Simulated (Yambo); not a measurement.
# CdS (Hawleyite) (F-43m) in Yambo: notebook

Aim: see how the results for CdS (Hawleyite) move with the level of theory and the settings. Levels: PBE, PBEsol. Tasks: optical spectrum.

Program: Yambo 5.3.0. These are calculated values, not measurements. Logs are shortened: lines on timing, memory, paths and dates and some standing lists are left out, and cuts for length are marked.

### Step 1. The structure

The structure is cubic, space group F-43m (No. 216). The conventional cell has a = 5.833 Å, b = 5.833 Å, c = 5.833 Å, α = 90.00°, β = 90.00°, γ = 90.00°. Around Cd (site symmetry -43m) lie 4 S at 2.53 Å. S (site symmetry -43m) has 4 Cd at 2.53 Å as nearest neighbours.

### Step 2. Optical spectrum, PBE

Input file optics2.in:

```
optics
chi
tddft
Chimod= "ALDA"
% BndsRnXd
 1 | 28 |
%
NGsBlkXd= 3 Ry
% LongDrXd
 1 | 0 | 0 |
%
% QpntsRXd
 1 | 1 |
%
% EnRngeXd
 0 | 15 | eV
%
% DmRngeXd
 0.1 | 0.1 | eV
%
ETStpsXd= 200
FxcGRLc= 3 Ry
VXCRLvcs= 3 Ry
```

Input file scf.in:

```
&CONTROL
  calculation = 'scf'
  prefix = 'pwscf'
  outdir = './tmp'
  pseudo_dir = './pseudo'
/
&SYSTEM
  ibrav = 0
  A = 4.12455385
  nat = 2
  ntyp = 2
  ecutwfc = 102
  nbnd = 20
  occupations = 'smearing'
  smearing = 'fd'
  degauss = 0.00367493
  force_symmorphic = .true.
/
&ELECTRONS
  conv_thr = 4d-10
  electron_maxstep = 120
  mixing_beta = 0.5
/
ATOMIC_SPECIES
Cd   112.4140 Cd.upf
S     32.0600 S.upf
CELL_PARAMETERS alat
   0.0000000000    0.7071067820    0.7071067820
   0.7071067820    0.0000000000    0.7071067820
   0.7071067820    0.7071067820    0.0000000000
ATOMIC_POSITIONS alat
Cd     0.0000000000    0.0000000000    0.0000000000
S      1.0606601730    1.0606601730    1.0606601730
K_POINTS automatic
14 14 14 0 0 0
```

Input file nscf.in:

```
&CONTROL
  calculation = 'nscf'
  prefix = 'pwscf'
  outdir = './tmp'
  pseudo_dir = './pseudo'
/
&SYSTEM
  ibrav = 0
  A = 4.12455385
  nat = 2
  ntyp = 2
  ecutwfc = 102
  nbnd = 38
  occupations = 'fixed'
  force_symmorphic = .true.
/
&ELECTRONS
  conv_thr = 1d-08
  diago_full_acc = .true.
  diago_thr_init = 1d-06
/
ATOMIC_SPECIES
Cd   112.4140 Cd.upf
S     32.0600 S.upf
CELL_PARAMETERS alat
   0.0000000000    0.7071067820    0.7071067820
   0.7071067820    0.0000000000    0.7071067820
   0.7071067820    0.7071067820    0.0000000000
ATOMIC_POSITIONS alat
Cd     0.0000000000    0.0000000000    0.0000000000
S      1.0606601730    1.0606601730    1.0606601730
K_POINTS automatic
14 14 14 0 0 0
```

Potentials or basis: PseudoDojo 0.4.1 SR PBE standard.

Started as:

```sh
OMP_NUM_THREADS=1 pw.x -in scf.in > scf.out
OMP_NUM_THREADS=1 pw.x -in nscf.in > nscf.out
cd tmp/pwscf.save; p2y; mv SAVE ../..; cd ../..
OMP_NUM_THREADS=1 yambo
OMP_NUM_THREADS=1 yambo -F optics2.in -J optics2 -C optics2_out
```

Yambo's report:

```text
[... sections 02.01 to 02.04 as in the set-up run ...]

  [02.05] Energies & Occupations
  ==============================

  [X] === General ===
  [X] Electronic Temperature                        :  0.000000  0.000000 [eV K]
  [X] Bosonic    Temperature                        :  0.000000  0.000000 [eV K]
  [X] Finite Temperature mode                       : no
  [X] El. density                                   :  0.52403E+24 [cm-3]
  [X] Fermi Level                                   :  6.979329 [eV]

  [X] === Gaps and Widths ===
  [X] Conduction Band Min                           :  1.145958 [eV]
  [X] Valence Band Max                              :  0.000000 [eV]
  [X] Filled Bands                                  :  13
  [X] Empty Bands                                   :   14   38
  [X] Direct Gap                                    :  1.145958 [eV]
  [X] Direct Gap localized at k                     :  1
  [X] Indirect Gap                                  :  1.145958 [eV]
  [X] Indirect Gap between kpts                     :  1  1
  [X] Last valence band width                       :  2.168009 [eV]
  [X] 1st conduction band width                     :  4.148671 [eV]

 [03] Transferred momenta grid and indexing
 ==========================================

 IBZ Q-points                                      :  104
 BZ  Q-points                                      :  2744

 K/Q-points units:
 rlu = crystal or reduced units; cc = cartesian coordinates; iku = interal k-units

 Q [  1]        [rlu]:  0.000000  0.000000  0.000000
 Q [  2]        [rlu]: -0.25257E-17 -0.25257E-17  0.71429E-01
 Q [  3]        [rlu]: -0.33467E-17 -0.33467E-17  0.14286
 Q [  4]        [rlu]: -0.16341E-16 -0.16341E-16  0.21429
 Q [  5]        [rlu]: -0.13512E-16 -0.13512E-16  0.28571
 Q [  6]        [rlu]:  0.10013E-16  0.37769E-16  0.35714
[... 42 lines left out ...]
 Q [ 49]        [rlu]: -0.38100E-17  0.35714      0.35714
 Q [ 50]        [rlu]: -0.82098E-18  0.35714      0.42857

 Remaining 54 points informations can be written running with -fatlog

 [WARNING] [Xd] User bands 1-28 break level degeneracy

 [04] Dipoles
 ============

  [04.01] Setup: observables and procedures
  =========================================

  [WF-Oscillators/G space/Transverse up loader] Normalization (few states)  min/max  :  0.33028E-17   1.0000

  [WR./optics2//ndb.dipoles]------------------------------------------------------
   Brillouin Zone Q/K grids (IBZ/BZ)                :   104  2744   104  2744
   RL vectors                                       :   7239 [WF]
   Fragmentation                                    : yes
   Electronic Temperature                           :  0.000000 [K]
   Bosonic    Temperature                           :  0.000000 [K]
   DIP band range                                   :   1  28
   DIP band range limits                            :  13  14
   DIP e/h energy range                             : -1.000000 -1.000000 [eV]
   RL vectors in the sum                            :   7239
   [r,Vnl] included                                 : yes
   Bands ordered                                    : yes
   Direct v evaluation                              : no
   Approach used                                    : G-space v
   Dipoles computed                                 : R V P [G-space]
   Wavefunctions                                    : Perdew, Burke & Ernzerhof(X)+Perdew, Burke & Ernzerhof(C)

  [WARNING] [r,Vnl^pseudo] included in position and velocity dipoles.

  [WARNING] In case H contains other non local terms, these are neglected

 [05] Optics
 ===========

 [xc] Functional : Perdew, Burke & Ernzerhof(X)+Perdew, Burke & Ernzerhof(C)
 [xc] LIBXC used to calculate xc functional
  PP Number of Atomic Species                      :  2
  NLCC RL compoments                               :   46367
 [X-CG] R(p) Tot o/o(of R):    15438   535080      100
```

It took 11 min on 1 thread of Arm Neoverse V1, shared host; peak memory 1.2 GiB.

Results:

| Quantity | Value |
| --- | --- |
| Band gap on the k mesh, mean-field level | 1.15 eV, direct |
| Absorption peak | 5.73 eV |
| Electronic dielectric constant along the field | 6.00 |
| Electronic dielectric constant along the field, independent particles | 6.36 |

Dielectric function (along the field direction of the input):
| energy (eV) | real part | imaginary part |
| --- | --- | --- |
| 0.30 | 6.04 | 0.13 |
| 1.06 | 6.74 | 0.54 |
| 1.81 | 6.22 | 1.40 |
| 2.56 | 6.32 | 1.66 |
| 3.39 | 7.37 | 2.92 |
| 4.15 | 3.99 | 5.16 |
| 4.90 | 4.97 | 3.89 |
| 5.65 | 4.86 | 7.46 |
| 6.48 | 1.63 | 5.06 |
| 7.24 | 0.92 | 4.70 |
| 7.99 | 0.29 | 5.79 |
| 8.74 | -1.49 | 3.69 |
| 9.57 | -0.91 | 2.12 |
| 10.33 | -0.33 | 1.66 |
| 11.08 | -0.10 | 1.41 |
| 11.83 | -0.31 | 1.52 |
| 12.66 | -0.11 | 1.24 |
| 13.42 | -0.02 | 0.95 |
| 14.17 | 0.31 | 1.15 |
| 15.00 | -0.05 | 0.79 |

Caveat: the LDA kernel is used on GGA states, which is inconsistent by a few percent; these spectra lack excitons.

### Step 3. Optical spectrum, PBE

Input file optics3.in:

```
optics
chi
Chimod= "IP"
% BndsRnXd
 1 | 28 |
%
% LongDrXd
 1 | 1 | 1 |
%
% QpntsRXd
 1 | 1 |
%
% EnRngeXd
 0 | 15 | eV
%
% DmRngeXd
 0.1 | 0.1 | eV
%
ETStpsXd= 300
```

scf.in is that of step 2.

nscf.in is that of step 2.

Potentials or basis: PseudoDojo 0.4.1 SR PBE standard.

Started as:

```sh
OMP_NUM_THREADS=1 pw.x -in scf.in > scf.out
OMP_NUM_THREADS=1 pw.x -in nscf.in > nscf.out
cd tmp/pwscf.save; p2y; mv SAVE ../..; cd ../..
OMP_NUM_THREADS=1 yambo
OMP_NUM_THREADS=1 yambo -F optics3.in -J optics3 -C optics3_out
```

Yambo's report:

```text
[... sections 02.01 to 02.04 as in the set-up run ...]

  [02.05] Energies & Occupations
  ==============================

  [X] === General ===
  [X] Electronic Temperature                        :  0.000000  0.000000 [eV K]
  [X] Bosonic    Temperature                        :  0.000000  0.000000 [eV K]
  [X] Finite Temperature mode                       : no
  [X] El. density                                   :  0.52403E+24 [cm-3]
  [X] Fermi Level                                   :  6.979329 [eV]

  [X] === Gaps and Widths ===
  [X] Conduction Band Min                           :  1.145958 [eV]
  [X] Valence Band Max                              :  0.000000 [eV]
  [X] Filled Bands                                  :  13
  [X] Empty Bands                                   :   14   38
  [X] Direct Gap                                    :  1.145958 [eV]
  [X] Direct Gap localized at k                     :  1
  [X] Indirect Gap                                  :  1.145958 [eV]
  [X] Indirect Gap between kpts                     :  1  1
  [X] Last valence band width                       :  2.168009 [eV]
  [X] 1st conduction band width                     :  4.148671 [eV]

 [03] Transferred momenta grid and indexing
 ==========================================

 IBZ Q-points                                      :  104
 BZ  Q-points                                      :  2744

 K/Q-points units:
 rlu = crystal or reduced units; cc = cartesian coordinates; iku = interal k-units

 Q [  1]        [rlu]:  0.000000  0.000000  0.000000
 Q [  2]        [rlu]: -0.25257E-17 -0.25257E-17  0.71429E-01
 Q [  3]        [rlu]: -0.33467E-17 -0.33467E-17  0.14286
 Q [  4]        [rlu]: -0.16341E-16 -0.16341E-16  0.21429
 Q [  5]        [rlu]: -0.13512E-16 -0.13512E-16  0.28571
 Q [  6]        [rlu]:  0.10013E-16  0.37769E-16  0.35714
[... 42 lines left out ...]
 Q [ 49]        [rlu]: -0.38100E-17  0.35714      0.35714
 Q [ 50]        [rlu]: -0.82098E-18  0.35714      0.42857

 Remaining 54 points informations can be written running with -fatlog

 [WARNING] [Xd] User bands 1-28 break level degeneracy

 [04] Dipoles
 ============

  [04.01] Setup: observables and procedures
  =========================================

  [WF-Oscillators/G space/Transverse up loader] Normalization (few states)  min/max  :  0.33028E-17   1.0000

  [WR./optics3//ndb.dipoles]------------------------------------------------------
   Brillouin Zone Q/K grids (IBZ/BZ)                :   104  2744   104  2744
   RL vectors                                       :   7239 [WF]
   Fragmentation                                    : yes
   Electronic Temperature                           :  0.000000 [K]
   Bosonic    Temperature                           :  0.000000 [K]
   DIP band range                                   :   1  28
   DIP band range limits                            :  13  14
   DIP e/h energy range                             : -1.000000 -1.000000 [eV]
   RL vectors in the sum                            :   7239
   [r,Vnl] included                                 : yes
   Bands ordered                                    : yes
   Direct v evaluation                              : no
   Approach used                                    : G-space v
   Dipoles computed                                 : R V P [G-space]
   Wavefunctions                                    : Perdew, Burke & Ernzerhof(X)+Perdew, Burke & Ernzerhof(C)

  [WARNING] [r,Vnl^pseudo] included in position and velocity dipoles.

  [WARNING] In case H contains other non local terms, these are neglected

 [05] Optics
 ===========

 [X-CG] R(p) Tot o/o(of R):    15438   535080      100
```

It took 10 min on 1 thread of Arm Neoverse V1, shared host; peak memory 0.35 GiB.

Results:

- Band gap on the k mesh, mean-field level: 1.15 eV, direct
- Absorption peak: 5.72 eV
- Electronic dielectric constant along the field: 6.36

Dielectric function (along the field direction of the input):
```
energy (eV)  real part  imaginary part
       0.25       6.39            0.13
       0.60       6.53            0.15
       1.00       6.99            0.38
       1.35       7.15            0.58
       1.76       6.68            1.45
       2.11       7.05            1.45
       2.51       6.46            1.53
       2.86       7.77            2.43
       3.26       7.08            2.50
       3.61       7.05            4.28
       4.01       6.12            6.03
       4.36       5.79            3.82
       4.77       4.96            3.83
       5.17       6.67            5.63
       5.52       7.06            6.37
       5.92       3.42            9.14
       6.27       1.89            7.22
       6.67       1.26            6.84
       7.02       0.95            8.28
       7.42       0.90            7.24
       7.78      -1.43            6.93
       8.18      -3.48            4.86
       8.53      -2.26            3.87
       8.93      -2.10            2.66
       9.28      -1.66            2.10
       9.68      -1.26            1.95
      10.08      -0.90            1.58
      10.43      -0.65            1.69
      10.84      -0.56            1.72
      11.19      -0.35            1.83
      11.59      -0.65            1.69
      11.94      -0.66            1.27
      12.34      -0.40            1.19
      12.69      -0.51            1.15
      13.09      -0.33            0.92
      13.44      -0.22            0.86
      13.85       0.10            0.95
      14.20       0.03            1.19
      14.60      -0.21            1.01
      15.00      -0.20            0.75
```

Caveat: independent-particle spectra lack excitons.

### Step 4. Optical spectrum, PBE

Input file optics4.in:

```
optics
chi
Chimod= "HARTREE"
% BndsRnXd
 1 | 28 |
%
NGsBlkXd= 2 Ry
% LongDrXd
 1 | 1 | 0 |
%
% QpntsRXd
 1 | 1 |
%
% EnRngeXd
 0 | 15 | eV
%
% DmRngeXd
 0.2 | 0.2 | eV
%
ETStpsXd= 300
```

scf.in is that of step 3.

nscf.in is that of step 3.

Potentials or basis: PseudoDojo 0.4.1 SR PBE standard.

Started as:

```sh
OMP_NUM_THREADS=1 pw.x -in scf.in > scf.out
OMP_NUM_THREADS=1 pw.x -in nscf.in > nscf.out
cd tmp/pwscf.save; p2y; mv SAVE ../..; cd ../..
OMP_NUM_THREADS=1 yambo
OMP_NUM_THREADS=1 yambo -F optics4.in -J optics4 -C optics4_out
```

Yambo's report:

```text
[... sections 02.01 to 02.04 as in the set-up run ...]

  [02.05] Energies & Occupations
  ==============================

  [X] === General ===
  [X] Electronic Temperature                        :  0.000000  0.000000 [eV K]
  [X] Bosonic    Temperature                        :  0.000000  0.000000 [eV K]
  [X] Finite Temperature mode                       : no
  [X] El. density                                   :  0.52403E+24 [cm-3]
  [X] Fermi Level                                   :  6.979329 [eV]

  [X] === Gaps and Widths ===
  [X] Conduction Band Min                           :  1.145958 [eV]
  [X] Valence Band Max                              :  0.000000 [eV]
  [X] Filled Bands                                  :  13
  [X] Empty Bands                                   :   14   38
  [X] Direct Gap                                    :  1.145958 [eV]
  [X] Direct Gap localized at k                     :  1
  [X] Indirect Gap                                  :  1.145958 [eV]
  [X] Indirect Gap between kpts                     :  1  1
  [X] Last valence band width                       :  2.168009 [eV]
  [X] 1st conduction band width                     :  4.148671 [eV]

 [03] Transferred momenta grid and indexing
 ==========================================

 IBZ Q-points                                      :  104
 BZ  Q-points                                      :  2744

 K/Q-points units:
 rlu = crystal or reduced units; cc = cartesian coordinates; iku = interal k-units

 Q [  1]        [rlu]:  0.000000  0.000000  0.000000
 Q [  2]        [rlu]: -0.25257E-17 -0.25257E-17  0.71429E-01
 Q [  3]        [rlu]: -0.33467E-17 -0.33467E-17  0.14286
 Q [  4]        [rlu]: -0.16341E-16 -0.16341E-16  0.21429
 Q [  5]        [rlu]: -0.13512E-16 -0.13512E-16  0.28571
 Q [  6]        [rlu]:  0.10013E-16  0.37769E-16  0.35714
[... 42 lines left out ...]
 Q [ 49]        [rlu]: -0.38100E-17  0.35714      0.35714
 Q [ 50]        [rlu]: -0.82098E-18  0.35714      0.42857

 Remaining 54 points informations can be written running with -fatlog

 [WARNING] [Xd] User bands 1-28 break level degeneracy

 [04] Dipoles
 ============

  [04.01] Setup: observables and procedures
  =========================================

  [WF-Oscillators/G space/Transverse up loader] Normalization (few states)  min/max  :  0.33028E-17   1.0000

  [WR./optics4//ndb.dipoles]------------------------------------------------------
   Brillouin Zone Q/K grids (IBZ/BZ)                :   104  2744   104  2744
   RL vectors                                       :   7239 [WF]
   Fragmentation                                    : yes
   Electronic Temperature                           :  0.000000 [K]
   Bosonic    Temperature                           :  0.000000 [K]
   DIP band range                                   :   1  28
   DIP band range limits                            :  13  14
   DIP e/h energy range                             : -1.000000 -1.000000 [eV]
   RL vectors in the sum                            :   7239
   [r,Vnl] included                                 : yes
   Bands ordered                                    : yes
   Direct v evaluation                              : no
   Approach used                                    : G-space v
   Dipoles computed                                 : R V P [G-space]
   Wavefunctions                                    : Perdew, Burke & Ernzerhof(X)+Perdew, Burke & Ernzerhof(C)

  [WARNING] [r,Vnl^pseudo] included in position and velocity dipoles.

  [WARNING] In case H contains other non local terms, these are neglected

 [05] Optics
 ===========

 [X-CG] R(p) Tot o/o(of R):    15438   535080      100
```

Run time: 10 min. Hardware: 1 thread of Arm Neoverse V1, shared host; peak memory 1.2 GiB.

What came out:

- Band gap on the k mesh, mean-field level: 1.15 eV, direct
- Absorption peak: 5.82 eV
- Electronic dielectric constant along the field: 5.76
- Electronic dielectric constant along the field, independent particles: 6.35

Dielectric function (along the field direction of the input):
```tsv
energy (eV)	real part	imaginary part
0.25	5.78	0.23
0.60	5.91	0.28
1.00	6.22	0.54
1.35	6.37	0.88
1.76	6.07	1.45
2.11	6.20	1.67
2.51	5.85	1.89
2.86	6.33	2.32
3.26	6.20	2.69
3.61	6.12	3.76
4.01	5.15	4.87
4.36	4.46	4.12
4.77	4.06	3.98
5.17	4.47	4.58
5.52	4.41	5.18
5.92	2.43	6.26
6.27	1.57	5.08
6.67	1.36	4.70
7.02	1.44	4.73
7.42	1.24	4.52
7.78	0.66	4.83
8.18	-0.60	4.76
8.53	-0.78	3.78
8.93	-1.12	3.02
9.28	-0.96	2.38
9.68	-0.69	2.03
10.08	-0.48	1.67
10.43	-0.24	1.60
10.84	-0.13	1.54
11.19	0.02	1.49
11.59	-0.02	1.51
11.94	-0.10	1.38
12.34	0.00	1.23
12.69	0.01	1.23
13.09	0.01	1.06
13.44	0.09	0.96
13.85	0.30	0.93
14.20	0.29	1.09
14.60	0.11	1.03
15.00	0.07	0.85
```

Caveat: these spectra lack excitons. A k mesh can miss the band edges.

(Part 1 of 2 ends here.)
